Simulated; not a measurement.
**Gap bowing between ZrO₂ and TiO₂**

Plane-wave DFT, PBE, scalar-relativistic PAW potentials, cutoff 420 eV, no spin-orbit coupling; no spin polarisation. Ti takes a share x of the Zr sites in ordered cells of 12 atoms, both ends in space group P4_2/nmc (not the usual structure of ZrO₂ or TiO₂); cell and atoms relaxed, the order of lowest energy found at each x, Kohn–Sham gaps over the whole zone.

| x | space group | V (Å³/atom) | gap (eV) |
| --- | --- | --- | --- |
| 0.000 | P4_2/nmc | 11.544 | 4.034 |
| 0.250 | P-43m | ? | ? |
| 0.500 | P4/nbm | 10.752 | 2.926 |
| 0.750 | P-42m | 10.494 | 2.437 |
| 1.000 | P4_2/nmc | 10.218 | 2.565 |

**Question.** Fit the bowing parameter and predict the missing row.

**Answer.** With E_g(x) = (1 − x)E_A + xE_B − b x(1 − x), the given alloys yield b = 1.49 eV at x = 0.500, 2.64 eV at x = 0.750; least squares gives b = 1.91 eV. At x = 0.250 the line stands at 3.667 eV and the fit at 3.309 eV; the run gave 3.409 eV. The miss is 100 meV: this row alone gives b = 1.37 eV, so one b doesn't serve. Each small cell has its own order, and the band or valley that sets the gap can change along the series. Another order at x = 0.500 has a gap of 2.402 eV against 2.926 eV, so the order alone moves the gap by 0.52 eV. A linear mix of volumes gives 11.213 Å³/atom against 11.109 (-0.9 %).

Cost: about 16 core-minutes for the runs cited, on Intel Xeon Platinum 8488C (Sapphire Rapids) (shared hosts).